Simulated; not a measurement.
# All-electron card of Bi2Pd

```yaml
crystal:
  lattice:
    - [-1.68100, 1.68100, 6.49150]
    - [1.68100, -1.68100, 6.49150]
    - [1.68100, 1.68100, -6.49150]
  atoms:
    - { symbol: Bi, position: [0.36300, 0.36300, 0.00000] }
    - { symbol: Bi, position: [0.63700, 0.63700, 0.00000] }
    - { symbol: Pd, position: [0.00000, 0.00000, 0.00000] }
```

Atom numbers follow the list: Bi1, Bi2, Pd3.

The cell is COD entry 9012857, as deposited and not checked against the literature; nothing was relaxed.

Spin polarisation is left out, and whether a magnetic state lies lower isn't shown here.

No spin–orbit coupling, which matters for the heavy atoms here.

Levels of theory: DFT, PBE, all-electron LAPW, scalar-relativistic; DFT, PBE, PAW with the program's default frozen-core files, scalar-relativistic.

For LAPW: a Γ-centred 15×15×15 k mesh, Fermi–Dirac smearing of 0.08 eV, basis error target 1 meV/atom, no spin polarisation. PAW takes a cutoff of 420 eV at this cell. The runs share mesh, smearing and spin set-up. Values come from LAPW unless marked.

```json
{"Stress xx, yy, zz (compression positive)": "3.33, 3.33, 2.62 GPa", "Volume per atom": "24.46 Å³"}
```

Q: Largest force: what does the calculation give?

A: 0.096 eV/Å on Bi1.

Q: Density of states at the Fermi level (0.2 eV bin): what does the calculation give?

A: 1.29 states/eV per cell.

Q: Predict this quantity. Pressure at this cell.

A: 3.09 GPa.

Q: Löwdin charges (with 0.21 e of the cell spilling out of the atomic basis, so their sizes and signs hang on that basis): what does the calculation give?

A: Bi1 -0.21, Pd3 0.63 e.

Q: Give the computed value. Bader charges (from the PAW run).

A: Bi1 +0.24, Pd3 -0.48 e.

Q: Give the computed value. Band gap.

A: none: bands cross the Fermi level, a metal.

Time and hardware: of two timed runs behind this (inputs of 3 atoms), the shorter took 78 s of wall time and the longer 5.2 min, on one thread of Intel Xeon Platinum 8259CL (Skylake/Cascade Lake). Launch command: `dft run input.yaml --threads 1 --pin off --max-ram 3072MiB --backend cpu --events-out ev --progress --plain --runs-dir out`. The hosts were shared, and the program was a development build.
